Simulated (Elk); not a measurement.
# Pb in Elk: electrostatic potential with PBE

Aim: the electrostatic potential of Pb with PBE.

All numbers are computed with Elk 11.2.3 (patched build); they aren't measurements. Logs are shortened: lines on timing, memory, paths and dates and some standing lists are left out, and cuts for length are marked.

### 1 The cell of the first run

The cell holds a slab with vacuum, 3 atoms: a = 3.480 Å, b = 3.480 Å, c = 20.590 Å, α = 90.00°, β = 90.00°, γ = 120.00°.

### 2 Electrostatic potential, PBE (the (0 0 1) slab of Pb, cut from the database cell, not relaxed)

File elk.in:

```
tasks
  0
  43
  33
  53

xctype
  20

rgkmax
  8.0

gmaxvr
  14.0

lmaxapw
  9

lmaxo
  8

nrmtscf
  1.5

nempty
  8

epspot
  1e-06

epsengy
  1e-05

maxscl
  120

stype
  3

swidth
  0.001837466

plot3d
  0 0 0
  1 0 0
  0 1 0
  0 0 1
  13 13 74

tshift
  .false.

sppath
  './'

avec
  6.57624821867 0.00000000000 0.00000000000
  -3.28812410941 5.69519801900 0.00000000000
  0.00000000000 0.00000000000 38.90946090604

atoms
  1
  'Pb.in'
  3
  0.3333333333 0.6666666666 0.3642544925   0.000 0.000 0.000
  0.6666666667 0.3333333334 0.5000000000   0.000 0.000 0.000
  0.3333333333 0.6666666666 0.6357455075   0.000 0.000 0.000

ngridk
  7 7 1
```

File Pb.in:

```
 'Pb'                                       : spsymb
 'lead'                                     : spname
  -82.0000                                  : spzn
   377702.4943                              : spmass
  0.220863E-06    2.8000    53.2955    700    : rminsp, rmt, rmaxsp, nrmt
  24                                        : nstsp
   1   0   1   2.00000  T                   : nsp, lsp, ksp, occsp, spcore
   2   0   1   2.00000  T
   2   1   1   2.00000  T
   2   1   2   4.00000  T
   3   0   1   2.00000  T
   3   1   1   2.00000  T
   3   1   2   4.00000  T
   3   2   2   4.00000  T
   3   2   3   6.00000  T
   4   0   1   2.00000  T
   4   1   1   2.00000  T
   4   1   2   4.00000  T
   4   2   2   4.00000  T
   4   2   3   6.00000  T
   4   3   3   6.00000  T
   4   3   4   8.00000  T
   5   0   1   2.00000  T
   5   1   1   2.00000  T
   5   1   2   4.00000  T
   5   2   2   4.00000  F
   5   2   3   6.00000  F
   6   0   1   2.00000  F
   6   1   1   1.00000  F
   6   1   2   1.00000  F
   1                                        : apword
    0.1500   0  F                           : apwe0, apwdm, apwve
   0                                        : nlx
   5                                        : nlorb
   0   2                                    : lorbl, lorbord
    0.1500   0  F                           : lorbe0, lorbdm, lorbve
    0.1500   1  F
   1   2                                    : lorbl, lorbord
    0.1500   0  F                           : lorbe0, lorbdm, lorbve
    0.1500   1  F
   2   2                                    : lorbl, lorbord
    0.1500   0  F                           : lorbe0, lorbdm, lorbve
    0.1500   1  F
   2   2                                    : lorbl, lorbord
    0.1500   0  F                           : lorbe0, lorbdm, lorbve
   -0.7322   0  T
   0   2                                    : lorbl, lorbord
    0.1500   0  F                           : lorbe0, lorbdm, lorbve
   -0.4439   0  T
```

Potentials or basis: APW+lo.

Started as:

```sh
$ OMP_NUM_THREADS=8 elk
```

INFO.OUT:

```text
┌─────────────────────────┐
│ Elk code version 11.2.3 │
└─────────────────────────┘

All units are atomic (Hartree, Bohr, etc.)

┌─────────────────────────────────────────────────┐
│ Ground-state run starting from atomic densities │
└─────────────────────────────────────────────────┘

Lattice vectors :
   6.576248219       0.000000000       0.000000000
  -3.288124109       5.695198019       0.000000000
   0.000000000       0.000000000       38.90946091

Reciprocal lattice vectors :
  0.9554361542      0.5516213208      -0.000000000
   0.000000000       1.103242642       0.000000000
   0.000000000      -0.000000000      0.1614821990

Unit cell volume      :    1457.277433
Brillouin zone volume :   0.1702148182

Muffin-tin inner radius fraction :   0.1000000000E-01

Nuclei treated as point charges

Species : 1 (Pb)
 parameters loaded from : Pb.in
 name : lead
 nuclear charge    :   -82.00000000
 electronic charge :    82.00000000
 atomic mass :    377702.4943
 muffin-tin radius :    2.800000000
 number of radial points in muffin-tin :   1049
 inner part over the whole radius :   0.9991470427E-02
 number on inner part of muffin-tin    :    761
 approximate nuclear radius :   0.1047603524E-03
 number of mesh points to nuclear radius :    412
 atomic positions (lattice), magnetic fields (Cartesian) :
  1 :   0.33333333  0.66666667  0.36425449    0.00000000  0.00000000  0.00000000
  2 :   0.66666667  0.33333333  0.50000000    0.00000000  0.00000000  0.00000000
  3 :   0.33333333  0.66666667  0.63574551    0.00000000  0.00000000  0.00000000

Total number of atoms per unit cell :    3
Total muffin-tin volume :    275.8569677
 ratio of muffin-tin to unit cell volume :   0.1892961226

Spin treatment :
 spin-unpolarised

Number of Bravais lattice symmetries :   24
Number of crystal symmetries         :   12
Crystal has no inversion symmetry
Complex Hermitian eigensolver will be used

k-point grid :      7     7     1
k-point offset :    0.000000000       0.000000000       0.000000000
k-point set is reduced with full crystal symmetry group
Total number of k-points :       12

Muffin-tin radius times maximum |G+k| :    8.000000000
 using average radius
Maximum |G+k| for APW functions       :    2.857142857
Maximum (1/2)|G+k|²                   :    4.081632653
Maximum |G| for potential and density :    14.00000000
Constant for pseudocharge density :   10
 order of it for each species :   17
 order of it for pair densities of each species (exact exchange by exxq0 0: 19) :   13
Radial integration step length :    1

G-vector grid sizes :     30    30   175
Number of G-vectors :    67667

Maximum angular momentum used for
 APW functions            :    9
 outer part of muffin-tin :    8
 inner part of muffin-tin :    2

Total nuclear charge    :   -246.0000000
Total core charge       :    204.0000000
Total valence charge    :    42.00000000
Total excess charge     :    0.000000000
Total electronic charge :    246.0000000

Effective Wigner radius, rₛ :    1.122465086

Number of empty states         :     24
Total number of valence states :     46
Total number of core states    :    204

Third-order local-orbitals added for an l without core states : T
Total number of local-orbitals :     45

Exchange-correlation functional :     20     0     0
[... 21 lines left out ...]

Energies :
 Fermi                       :    -0.62395025976164E-01
 sum of occupied eigenvalues :     -38902.704712098
 electron kinetic            :      73109.704080757
 core electron kinetic       :      72723.908402963
 Coulomb                     :     -134725.68393249
 Coulomb potential           :     -110458.64259709
 nuclear-nuclear             :      7458.9805755523
 electron-nuclear            :     -173946.34896140
 Madelung                    :     -79496.362633942
 xc potential                :     -1553.7661957671
 exchange                    :     -1155.7304456020
 correlation                 :     -15.144319551022
 electron entropic           :    -0.85728290909664E-03
 total energy                :     -62786.855474165

Density of states at Fermi energy :    84.69204082
 (states/Hartree/unit cell)

Estimated indirect band gap :   0.3578373895E-02
 from k-point 2 to k-point 5
Estimated direct band gap   :   0.4382457732E-01
 at k-point 12

Charges :
 core                        :    204.0000000
 valence                     :    42.00000000
 interstitial                :    5.152657999
 muffin-tins (core leakage)
  species : 1 (Pb)
   atom 1                    :    80.23448578     (  0.1216392826E-02)
   atom 2                    :    80.37837043     (  0.1229841185E-02)
   atom 3                    :    80.23448578     (  0.1216392826E-02)
 total in muffin-tins        :    240.8473420
 total calculated charge     :    245.9963014
 total charge                :    246.0000000
 error                       :   0.3698621563E-02

┌─────────────────┐
│ Loop number : 2 │
└─────────────────┘

Energies :
 Fermi                       :    -0.61450478035673E-01
 sum of occupied eigenvalues :     -38902.509862942
 electron kinetic            :      73109.986342359
 core electron kinetic       :      72724.091757041
 Coulomb                     :     -134725.71469426
 Coulomb potential           :     -110459.33548329
 nuclear-nuclear             :      7458.9805755523
 electron-nuclear            :     -173945.71445297
 Madelung                    :     -79496.046952618
 xc potential                :     -1553.1607220076
 exchange                    :     -1155.7324654673
 correlation                 :     -15.144219765345
 electron entropic           :    -0.85465552004710E-03
 total energy                :     -62786.605891794

Density of states at Fermi energy :    84.39843367
 (states/Hartree/unit cell)

Estimated indirect band gap :   0.3620783579E-02
 from k-point 8 to k-point 5
Estimated direct band gap   :   0.4379883699E-01
 at k-point 12

Charges :
 core                        :    204.0000000
 valence                     :    42.00000000
 interstitial                :    5.152568210
 muffin-tins (core leakage)
  species : 1 (Pb)
   atom 1                    :    80.23657113     (  0.1215716772E-02)
   atom 2                    :    80.37428953     (  0.1229254614E-02)
   atom 3                    :    80.23657113     (  0.1215716772E-02)
 total in muffin-tins        :    240.8474318
 total calculated charge     :    245.9963033
 total charge                :    246.0000000
 error                       :   0.3696695477E-02

RMS change in Kohn-Sham potential (target) :   0.1414467393     (  0.1000000000E-05)
Absolute change in total energy (target)   :   0.2495823705     (  0.1000000000E-04)

[... 14 loops left out; their totals and residuals stand in TOTENERGY.OUT and RMSDVS.OUT ...]

┌──────────────────┐
│ Loop number : 17 │
└──────────────────┘

Energies :
 Fermi                       :     0.11223587146467E-01
 sum of occupied eigenvalues :     -38886.840376356
 electron kinetic            :      73110.546652638
 core electron kinetic       :      72721.513851833
 Coulomb                     :     -134725.52470064
 Coulomb potential           :     -110464.71163201
 nuclear-nuclear             :      7458.9805755523
 electron-nuclear            :     -173939.61938717
 Madelung                    :     -79493.168884639
 xc potential                :     -1532.6753969874
 exchange                    :     -1155.8452869290
 correlation                 :     -15.142690098475
 electron entropic           :    -0.66065634542088E-03
 total energy                :     -62785.966685688

Density of states at Fermi energy :    59.99267021
 (states/Hartree/unit cell)

Estimated indirect band gap :   0.3624274199E-02
 from k-point 7 to k-point 8
Estimated direct band gap   :   0.4373960749E-01
 at k-point 6

Charges :
 core                        :    204.0000000
 valence                     :    42.00000000
 interstitial                :    5.052536637
 muffin-tins (core leakage)
  species : 1 (Pb)
   atom 1                    :    80.29178967     (  0.1175858068E-02)
   atom 2                    :    80.36388403     (  0.1184980363E-02)
   atom 3                    :    80.29178967     (  0.1175858068E-02)
 total in muffin-tins        :    240.9474634
 total calculated charge     :    245.9964292
 total charge                :    246.0000000
 error                       :   0.3570768470E-02

RMS change in Kohn-Sham potential (target) :   0.1241139396E-07 (  0.1000000000E-05)
Absolute change in total energy (target)   :   0.4251676728E-05 (  0.1000000000E-04)

Convergence targets achieved

┌──────────────────┐
│ Loop number : 18 │
└──────────────────┘

Energies :
 Fermi                       :     0.11223583225592E-01
 sum of occupied eigenvalues :     -38886.840377387
 electron kinetic            :      73110.546651241
 core electron kinetic       :      72721.513850367
 Coulomb                     :     -134725.52470000
 Coulomb potential           :     -110464.71163172
 nuclear-nuclear             :      7458.9805755523
 electron-nuclear            :     -173939.61938618
 Madelung                    :     -79493.168884147
 xc potential                :     -1532.6753969135
 exchange                    :     -1155.8452869180
 correlation                 :     -15.142690098981
 electron entropic           :    -0.66065632225924E-03
 total energy                :     -62785.966686436

Density of states at Fermi energy :    59.99266811
 (states/Hartree/unit cell)

Estimated indirect band gap :   0.3624274362E-02
 from k-point 2 to k-point 8
Estimated direct band gap   :   0.4373960699E-01
 at k-point 3

Charges :
 core                        :    204.0000000
 valence                     :    42.00000000
 interstitial                :    5.052536654
 muffin-tins (core leakage)
  species : 1 (Pb)
   atom 1                    :    80.29178966     (  0.1175858064E-02)
   atom 2                    :    80.36388402     (  0.1184980369E-02)
   atom 3                    :    80.29178966     (  0.1175858064E-02)
 total in muffin-tins        :    240.9474633
 total calculated charge     :    245.9964292
 total charge                :    246.0000000
 error                       :   0.3570768469E-02

┌──────────────────────────────┐
│ Self-consistent loop stopped │
└──────────────────────────────┘

Warning : core states of species 1 leak from the muffin-tin :   0.1184980369E-02

Wrote STATE.OUT
```

Run time: 29 s. Hardware: 8 threads of Arm Neoverse V2, shared host; peak memory 0.38 GiB.

What came out:

```
Free energy                          : -1708493.1903 eV
Band gap on the k mesh               : none (metal or under the smearing width)
Work function                        : 4.07 eV
Density of states at the Fermi level : 2.20 states/eV per cell
```

Levels at points of the mesh, in eV from the Fermi level:
```
           k point  band 16  band 17  band 18  band 19  band 20  band 21  band 22  band 23  band 24  band 25
(0.00, 0.00, 0.00)   -11.45   -10.28    -8.69    -3.08    -0.34     2.59     3.46     4.64     4.83     6.06
```

Caveat: levels beside a vacuum are less certain in this program; some core charge leaks from the spheres. The run has no spin-orbit coupling, so splittings on Pb are missing.
